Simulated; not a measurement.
TiNi:

```
Ni Ti
1.0
     2.88370    0.00000    0.00000
     0.00000    4.10620    0.00000
    -0.64457    0.00000    4.62268
Ni Ti
2 2
Cartesian
  -0.0011 3.0796 0.8080
  2.2402 1.0266 3.8146
  1.5161 1.0266 1.3017
  0.7230 3.0796 3.3209
```

Base run:

| Property | Result |
| --- | --- |
| Program | unnamed code |
| Functional | PBEsol |
| Potentials or basis | all-electron LAPW, scalar-relativistic |
| Cutoff | 274 eV (chosen from the basis error) |
| Basis error allowed | 0.002 eV/atom |
| k mesh | 9 × 7 × 6 |
| Occupations | fermi-dirac, width 0.05 eV |
| Spin | collinear spin, ferromagnetic start |
| Starting moments | [1.0, 1.0, 1.0, 1.0] μB |

Its results: pressure -5.9 GPa; net moment 0.00 μB per cell; largest force 0.143 eV/Å.

Task: The run is repeated on the same cell with these changes: functional from PBEsol to r2SCAN. What comes out?

Result: Pressure -3.2 GPa; net moment 0.00 μB per cell; largest force 0.159 eV/Å.

Caveats: the starting moments weren't kept.

Wall-clock times with 4 atoms in the input: PBEsol band structure, 42 s; r2SCAN band structure, 75 s. They ran on 4 threads of Arm Neoverse V2. This isn't a like-for-like benchmark. The hosts were shared with other jobs. The program was a development build.
